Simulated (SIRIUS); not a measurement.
# B2W (P6/mmm) in SIRIUS: equation of state, part 2 of 4

SIRIUS 7.12.0.

**3. Equation of state, PBE, 7.71 Å³/atom (volume scaled by 0.96)**

The input, sirius.json:

```json
{
  "control": {
    "processing_unit": "cpu",
    "std_evp_solver_name": "lapack",
    "gen_evp_solver_name": "lapack",
    "verbosity": 2,
    "print_forces": false,
    "ortho_rf": true,
    "use_second_variation": true,
    "rmt_max": 3.0,
    "num_bands_to_print": 24,
    "save_wf": true
  },
  "parameters": {
    "electronic_structure_method": "full_potential_lapwlo",
    "xc_functionals": ["XC_GGA_X_PBE", "XC_GGA_C_PBE"],
    "core_relativity": "dirac",
    "valence_relativity": "iora",
    "num_fv_states": 29,
    "smearing": "fermi_dirac",
    "smearing_width": 0.0018374661,
    "pw_cutoff": 21,
    "gk_cutoff": 4.11,
    "lmax_apw": 11,
    "lmax_rho": 8,
    "lmax_pot": 8,
    "num_mag_dims": 0,
    "auto_rmt": 0,
    "ngridk": [10, 10, 9],
    "shiftk": [0, 0, 0],
    "num_dft_iter": 80,
    "energy_tol": 1e-07,
    "density_tol": 1e-05,
    "use_symmetry": true
  },
  "settings": {"tol_ne": 1e-10},
  "iterative_solver": {"type": "exact"},
  "mixer": {"type": "anderson", "beta": 0.5, "max_history": 8},
  "unit_cell": {
    "lattice_vectors": [[5.629842186, 0.0, 0.0], [-2.814921093, 4.8755863522, 0.0], [0.0, 0.0, 5.6857677706]],
    "atom_types": ["B", "W"],
    "atom_files": {"B": "B.json", "W": "W.json"},
    "atoms": {"B": [[0.6666666667, 0.3333333333, 0.5], [0.3333333333, 0.6666666667, 0.5]], "W": [[0.0, 0.0, 0.0]]}
  }
}
```

The input, B.json:

```json
{
  "name": "boron",
  "symbol": "B",
  "number": 5,
  "mass": 10.811,
  "rmin": 1e-06,
  "rmt": 1.58,
  "nrmt": 800,
  "rinf": 17.81,
  "core": "",
  "valence": [
    {"basis": [{"enu": 0.44, "dme": 0, "n": 0, "auto": 0}, {"enu": 0.44, "dme": 1, "n": 0, "auto": 0}]},
    {"l": 0, "n": 1, "basis": [{"enu": 0.4859, "dme": 0, "n": 0, "auto": 0}]},
    {"l": 1, "n": 2, "basis": [{"enu": 0.54, "dme": 0, "n": 0, "auto": 0}]},
    {"l": 2, "n": 3, "basis": [{"enu": 0.54, "dme": 0, "n": 0, "auto": 0}]},
    {"l": 3, "n": 4, "basis": [{"enu": 0.54, "dme": 0, "n": 0, "auto": 0}]}
  ],
  "lo": [
    {
      "l": 0,
      "basis": [{"enu": 0.4859, "dme": 0, "n": 0, "auto": 0}, {"enu": 0.4859, "dme": 1, "n": 0, "auto": 0}]
    },
    {
      "l": 0,
      "basis": [{"enu": 0.4859, "dme": 1, "n": 0, "auto": 0}, {"enu": 0.4859, "dme": 2, "n": 0, "auto": 0}]
    },
    {
      "l": 0,
      "basis": [{"enu": -5.8864, "dme": 0, "n": 1, "auto": 1}, {"enu": -5.8864, "dme": 1, "n": 1, "auto": 1}]
    },
    {
      "l": 0,
      "basis": [{"enu": 0.4859, "dme": 0, "n": 0, "auto": 0}, {"enu": 5.2928, "dme": 0, "n": 0, "auto": 0}]
    },
    {"l": 1, "basis": [{"enu": 0.54, "dme": 0, "n": 0, "auto": 0}, {"enu": 0.54, "dme": 1, "n": 0, "auto": 0}]},
    {"l": 1, "basis": [{"enu": 0.54, "dme": 1, "n": 0, "auto": 0}, {"enu": 0.54, "dme": 2, "n": 0, "auto": 0}]},
    {"l": 1, "basis": [{"enu": 0.54, "dme": 0, "n": 0, "auto": 0}, {"enu": 6.068, "dme": 0, "n": 0, "auto": 0}]},
    {"l": 2, "basis": [{"enu": 0.54, "dme": 0, "n": 0, "auto": 0}, {"enu": 0.54, "dme": 1, "n": 0, "auto": 0}]},
    {"l": 2, "basis": [{"enu": 0.54, "dme": 1, "n": 0, "auto": 0}, {"enu": 0.54, "dme": 2, "n": 0, "auto": 0}]},
    {"l": 2, "basis": [{"enu": 0.54, "dme": 0, "n": 0, "auto": 0}, {"enu": 6.789, "dme": 0, "n": 0, "auto": 0}]},
    {"l": 3, "basis": [{"enu": 0.54, "dme": 0, "n": 0, "auto": 0}, {"enu": 0.54, "dme": 1, "n": 0, "auto": 0}]}
  ],
  "free_atom": [... radial grid and density of the free atom, the start of the SCF ...]
}
```

The input, W.json:

```json
{
  "name": "tungsten",
  "symbol": "W",
  "number": 74,
  "mass": 183.84,
  "rmin": 1e-06,
  "rmt": 2.4,
  "nrmt": 800,
  "rinf": 14.93,
  "core": "1s2s2p3s3p3d4s4p4d",
  "valence": [
    {"basis": [{"enu": 0.44, "dme": 0, "n": 0, "auto": 0}, {"enu": 0.44, "dme": 1, "n": 0, "auto": 0}]},
    {"l": 0, "n": 1, "basis": [{"enu": 0.54, "dme": 0, "n": 0, "auto": 0}]},
    {"l": 1, "n": 2, "basis": [{"enu": 0.54, "dme": 0, "n": 0, "auto": 0}]},
    {"l": 2, "n": 3, "basis": [{"enu": 0.54, "dme": 0, "n": 0, "auto": 0}]},
    {"l": 3, "n": 4, "basis": [{"enu": 0.54, "dme": 0, "n": 0, "auto": 0}]},
    {"l": 4, "n": 5, "basis": [{"enu": 0.54, "dme": 0, "n": 0, "auto": 0}]}
  ],
  "lo": [
    {"l": 0, "basis": [{"enu": 0.54, "dme": 0, "n": 0, "auto": 0}, {"enu": 0.54, "dme": 1, "n": 0, "auto": 0}]},
    {
      "l": 0,
      "basis": [{"enu": -2.1875, "dme": 0, "n": 5, "auto": 1}, {"enu": -2.1875, "dme": 1, "n": 5, "auto": 1}]
    },
    {
      "l": 0,
      "basis": [{"enu": -2.1875, "dme": 1, "n": 5, "auto": 1}, {"enu": 0.54, "dme": 0, "n": 0, "auto": 0}]
    },
    {"l": 0, "basis": [{"enu": 0.54, "dme": 0, "n": 0, "auto": 0}, {"enu": 3.3178, "dme": 0, "n": 0, "auto": 0}]},
    {"l": 1, "basis": [{"enu": 0.54, "dme": 0, "n": 0, "auto": 0}, {"enu": 0.54, "dme": 1, "n": 0, "auto": 0}]},
    {
      "l": 1,
      "basis": [{"enu": -0.8774, "dme": 0, "n": 5, "auto": 1}, {"enu": -0.8774, "dme": 1, "n": 5, "auto": 1}]
    },
    {
      "l": 1,
      "basis": [{"enu": -0.8774, "dme": 1, "n": 5, "auto": 1}, {"enu": 0.54, "dme": 0, "n": 0, "auto": 0}]
    },
    {"l": 1, "basis": [{"enu": 0.54, "dme": 0, "n": 0, "auto": 0}, {"enu": 3.7344, "dme": 0, "n": 0, "auto": 0}]},
    {"l": 2, "basis": [{"enu": 0.54, "dme": 0, "n": 0, "auto": 0}, {"enu": 0.54, "dme": 1, "n": 0, "auto": 0}]},
    {"l": 2, "basis": [{"enu": 0.54, "dme": 1, "n": 0, "auto": 0}, {"enu": 0.54, "dme": 2, "n": 0, "auto": 0}]},
    {"l": 2, "basis": [{"enu": 0.54, "dme": 0, "n": 0, "auto": 0}, {"enu": 3.2483, "dme": 0, "n": 0, "auto": 0}]},
    {"l": 3, "basis": [{"enu": 0.54, "dme": 0, "n": 0, "auto": 0}, {"enu": 0.54, "dme": 1, "n": 0, "auto": 0}]},
    {
      "l": 3,
      "basis": [{"enu": -0.5262, "dme": 0, "n": 4, "auto": 1}, {"enu": -0.5262, "dme": 1, "n": 4, "auto": 1}]
    },
    {
      "l": 3,
      "basis": [{"enu": -0.5262, "dme": 1, "n": 4, "auto": 1}, {"enu": 0.54, "dme": 0, "n": 0, "auto": 0}]
    },
    {"l": 3, "basis": [{"enu": 0.54, "dme": 0, "n": 0, "auto": 0}, {"enu": 4.5678, "dme": 0, "n": 0, "auto": 0}]},
    {"l": 4, "basis": [{"enu": 0.54, "dme": 0, "n": 0, "auto": 0}, {"enu": 0.54, "dme": 1, "n": 0, "auto": 0}]},
    {"l": 4, "basis": [{"enu": 0.54, "dme": 0, "n": 0, "auto": 0}, {"enu": 3.8733, "dme": 0, "n": 0, "auto": 0}]}
  ],
  "free_atom": [... radial grid and density of the free atom, the start of the SCF ...]
}
```

The input, sirius_start.json:

```json
{
  "control": {
    "processing_unit": "cpu",
    "std_evp_solver_name": "lapack",
    "gen_evp_solver_name": "lapack",
    "verbosity": 1,
    "print_forces": false,
    "ortho_rf": true,
    "use_second_variation": true,
    "rmt_max": 3.0,
    "num_bands_to_print": 24,
    "save_wf": false
  },
  "parameters": {
    "electronic_structure_method": "full_potential_lapwlo",
    "xc_functionals": ["XC_LDA_X", "XC_LDA_C_PW"],
    "core_relativity": "dirac",
    "valence_relativity": "iora",
    "num_fv_states": 29,
    "smearing": "fermi_dirac",
    "smearing_width": 0.0055123983,
    "pw_cutoff": 21,
    "gk_cutoff": 3.29,
    "lmax_apw": 11,
    "lmax_rho": 8,
    "lmax_pot": 8,
    "num_mag_dims": 0,
    "auto_rmt": 0,
    "ngridk": [4, 4, 4],
    "shiftk": [0, 0, 0],
    "num_dft_iter": 30,
    "energy_tol": 0.01,
    "density_tol": 0.05,
    "use_symmetry": true
  },
  "settings": {"tol_ne": 1e-10},
  "iterative_solver": {"type": "exact"},
  "mixer": {"type": "anderson", "beta": 0.5, "max_history": 8},
  "unit_cell": {
    "lattice_vectors": [[5.629842186, 0.0, 0.0], [-2.814921093, 4.8755863522, 0.0], [0.0, 0.0, 5.6857677706]],
    "atom_types": ["B", "W"],
    "atom_files": {"B": "B.json", "W": "W.json"},
    "atoms": {"B": [[0.6666666667, 0.3333333333, 0.5], [0.3333333333, 0.6666666667, 0.5]], "W": [[0.0, 0.0, 0.0]]}
  }
}
```

Potentials or basis: all-electron FP-LAPW, apw+lo standard.

The run is started by

```
OMP_NUM_THREADS=1 sirius.scf --input=sirius_start.json --output=start.json
OMP_NUM_THREADS=1 sirius.scf --input=sirius.json --output=output.json --task=1
```

Wall time 1.7 min (1 thread of Arm Neoverse V2, shared host); peak memory 0.6 GiB.

Results (log left out):

- Free energy: -441255.0434 eV
- Band gap on the k mesh: none (metal or under the smearing width)
- All electrons inside the program's atomic spheres: W 72.12; B 3.73 (radii B 1.58, W 2.4 bohr)

**4. Equation of state, PBE, 7.87 Å³/atom (volume scaled by 0.98)**

Edit sirius.json of step 3 so:

```diff
@@ -39,3 +39,3 @@
   "unit_cell": {
-    "lattice_vectors": [[5.629842186, 0.0, 0.0], [-2.814921093, 4.8755863522, 0.0], [0.0, 0.0, 5.6857677706]],
+    "lattice_vectors": [[5.6686699107, 0.0, 0.0], [-2.8343349555, 4.9092121484, 0.0], [0.0, 0.0, 5.7249812013]],
     "atom_types": ["B", "W"],
```

The input, B.json:

```json
{
  "name": "boron",
  "symbol": "B",
  "number": 5,
  "mass": 10.811,
  "rmin": 1e-06,
  "rmt": 1.58,
  "nrmt": 800,
  "rinf": 17.81,
  "core": "",
  "valence": [
    {"basis": [{"enu": 0.42, "dme": 0, "n": 0, "auto": 0}, {"enu": 0.42, "dme": 1, "n": 0, "auto": 0}]},
    {"l": 0, "n": 1, "basis": [{"enu": 0.4659, "dme": 0, "n": 0, "auto": 0}]},
    {"l": 1, "n": 2, "basis": [{"enu": 0.52, "dme": 0, "n": 0, "auto": 0}]},
    {"l": 2, "n": 3, "basis": [{"enu": 0.52, "dme": 0, "n": 0, "auto": 0}]},
    {"l": 3, "n": 4, "basis": [{"enu": 0.52, "dme": 0, "n": 0, "auto": 0}]}
  ],
  "lo": [
    {
      "l": 0,
      "basis": [{"enu": 0.4659, "dme": 0, "n": 0, "auto": 0}, {"enu": 0.4659, "dme": 1, "n": 0, "auto": 0}]
    },
    {
      "l": 0,
      "basis": [{"enu": 0.4659, "dme": 1, "n": 0, "auto": 0}, {"enu": 0.4659, "dme": 2, "n": 0, "auto": 0}]
    },
    {
      "l": 0,
      "basis": [{"enu": -5.9064, "dme": 0, "n": 1, "auto": 1}, {"enu": -5.9064, "dme": 1, "n": 1, "auto": 1}]
    },
    {
      "l": 0,
      "basis": [{"enu": 0.4659, "dme": 0, "n": 0, "auto": 0}, {"enu": 5.2728, "dme": 0, "n": 0, "auto": 0}]
    },
    {"l": 1, "basis": [{"enu": 0.52, "dme": 0, "n": 0, "auto": 0}, {"enu": 0.52, "dme": 1, "n": 0, "auto": 0}]},
    {"l": 1, "basis": [{"enu": 0.52, "dme": 1, "n": 0, "auto": 0}, {"enu": 0.52, "dme": 2, "n": 0, "auto": 0}]},
    {"l": 1, "basis": [{"enu": 0.52, "dme": 0, "n": 0, "auto": 0}, {"enu": 6.048, "dme": 0, "n": 0, "auto": 0}]},
    {"l": 2, "basis": [{"enu": 0.52, "dme": 0, "n": 0, "auto": 0}, {"enu": 0.52, "dme": 1, "n": 0, "auto": 0}]},
    {"l": 2, "basis": [{"enu": 0.52, "dme": 1, "n": 0, "auto": 0}, {"enu": 0.52, "dme": 2, "n": 0, "auto": 0}]},
    {"l": 2, "basis": [{"enu": 0.52, "dme": 0, "n": 0, "auto": 0}, {"enu": 6.769, "dme": 0, "n": 0, "auto": 0}]},
    {"l": 3, "basis": [{"enu": 0.52, "dme": 0, "n": 0, "auto": 0}, {"enu": 0.52, "dme": 1, "n": 0, "auto": 0}]}
  ],
  "free_atom": [... radial grid and density of the free atom, the start of the SCF ...]
}
```

The input, W.json:

```json
{
  "name": "tungsten",
  "symbol": "W",
  "number": 74,
  "mass": 183.84,
  "rmin": 1e-06,
  "rmt": 2.4,
  "nrmt": 800,
  "rinf": 14.93,
  "core": "1s2s2p3s3p3d4s4p4d",
  "valence": [
    {"basis": [{"enu": 0.42, "dme": 0, "n": 0, "auto": 0}, {"enu": 0.42, "dme": 1, "n": 0, "auto": 0}]},
    {"l": 0, "n": 1, "basis": [{"enu": 0.52, "dme": 0, "n": 0, "auto": 0}]},
    {"l": 1, "n": 2, "basis": [{"enu": 0.52, "dme": 0, "n": 0, "auto": 0}]},
    {"l": 2, "n": 3, "basis": [{"enu": 0.52, "dme": 0, "n": 0, "auto": 0}]},
    {"l": 3, "n": 4, "basis": [{"enu": 0.52, "dme": 0, "n": 0, "auto": 0}]},
    {"l": 4, "n": 5, "basis": [{"enu": 0.52, "dme": 0, "n": 0, "auto": 0}]}
  ],
  "lo": [
    {"l": 0, "basis": [{"enu": 0.52, "dme": 0, "n": 0, "auto": 0}, {"enu": 0.52, "dme": 1, "n": 0, "auto": 0}]},
    {
      "l": 0,
      "basis": [{"enu": -2.2075, "dme": 0, "n": 5, "auto": 1}, {"enu": -2.2075, "dme": 1, "n": 5, "auto": 1}]
    },
    {
      "l": 0,
      "basis": [{"enu": -2.2075, "dme": 1, "n": 5, "auto": 1}, {"enu": 0.52, "dme": 0, "n": 0, "auto": 0}]
    },
    {"l": 0, "basis": [{"enu": 0.52, "dme": 0, "n": 0, "auto": 0}, {"enu": 3.2978, "dme": 0, "n": 0, "auto": 0}]},
    {"l": 1, "basis": [{"enu": 0.52, "dme": 0, "n": 0, "auto": 0}, {"enu": 0.52, "dme": 1, "n": 0, "auto": 0}]},
    {
      "l": 1,
      "basis": [{"enu": -0.8974, "dme": 0, "n": 5, "auto": 1}, {"enu": -0.8974, "dme": 1, "n": 5, "auto": 1}]
    },
    {
      "l": 1,
      "basis": [{"enu": -0.8974, "dme": 1, "n": 5, "auto": 1}, {"enu": 0.52, "dme": 0, "n": 0, "auto": 0}]
    },
    {"l": 1, "basis": [{"enu": 0.52, "dme": 0, "n": 0, "auto": 0}, {"enu": 3.7144, "dme": 0, "n": 0, "auto": 0}]},
    {"l": 2, "basis": [{"enu": 0.52, "dme": 0, "n": 0, "auto": 0}, {"enu": 0.52, "dme": 1, "n": 0, "auto": 0}]},
    {"l": 2, "basis": [{"enu": 0.52, "dme": 1, "n": 0, "auto": 0}, {"enu": 0.52, "dme": 2, "n": 0, "auto": 0}]},
    {"l": 2, "basis": [{"enu": 0.52, "dme": 0, "n": 0, "auto": 0}, {"enu": 3.2283, "dme": 0, "n": 0, "auto": 0}]},
    {"l": 3, "basis": [{"enu": 0.52, "dme": 0, "n": 0, "auto": 0}, {"enu": 0.52, "dme": 1, "n": 0, "auto": 0}]},
    {
      "l": 3,
      "basis": [{"enu": -0.5462, "dme": 0, "n": 4, "auto": 1}, {"enu": -0.5462, "dme": 1, "n": 4, "auto": 1}]
    },
    {
      "l": 3,
      "basis": [{"enu": -0.5462, "dme": 1, "n": 4, "auto": 1}, {"enu": 0.52, "dme": 0, "n": 0, "auto": 0}]
    },
    {"l": 3, "basis": [{"enu": 0.52, "dme": 0, "n": 0, "auto": 0}, {"enu": 4.5478, "dme": 0, "n": 0, "auto": 0}]},
    {"l": 4, "basis": [{"enu": 0.52, "dme": 0, "n": 0, "auto": 0}, {"enu": 0.52, "dme": 1, "n": 0, "auto": 0}]},
    {"l": 4, "basis": [{"enu": 0.52, "dme": 0, "n": 0, "auto": 0}, {"enu": 3.8533, "dme": 0, "n": 0, "auto": 0}]}
  ],
  "free_atom": [... radial grid and density of the free atom, the start of the SCF ...]
}
```

Edit sirius_start.json of step 3 so:

```diff
@@ -39,3 +39,3 @@
   "unit_cell": {
-    "lattice_vectors": [[5.629842186, 0.0, 0.0], [-2.814921093, 4.8755863522, 0.0], [0.0, 0.0, 5.6857677706]],
+    "lattice_vectors": [[5.6686699107, 0.0, 0.0], [-2.8343349555, 4.9092121484, 0.0], [0.0, 0.0, 5.7249812013]],
     "atom_types": ["B", "W"],
```

The run is started by

```
OMP_NUM_THREADS=1 sirius.scf --input=sirius_start.json --output=start.json
OMP_NUM_THREADS=1 sirius.scf --input=sirius.json --output=output.json --task=1
```

It took 1.8 min on 1 thread of Arm Neoverse V2, shared host; peak memory 0.61 GiB.

The run converged. Its results:

* Free energy: -441255.2023 eV
* Band gap on the k mesh: none (metal or under the smearing width)
* All electrons inside the program's atomic spheres: W 72.06; B 3.70 (radii B 1.58, W 2.4 bohr)

(Continued in part 3 of 4.)
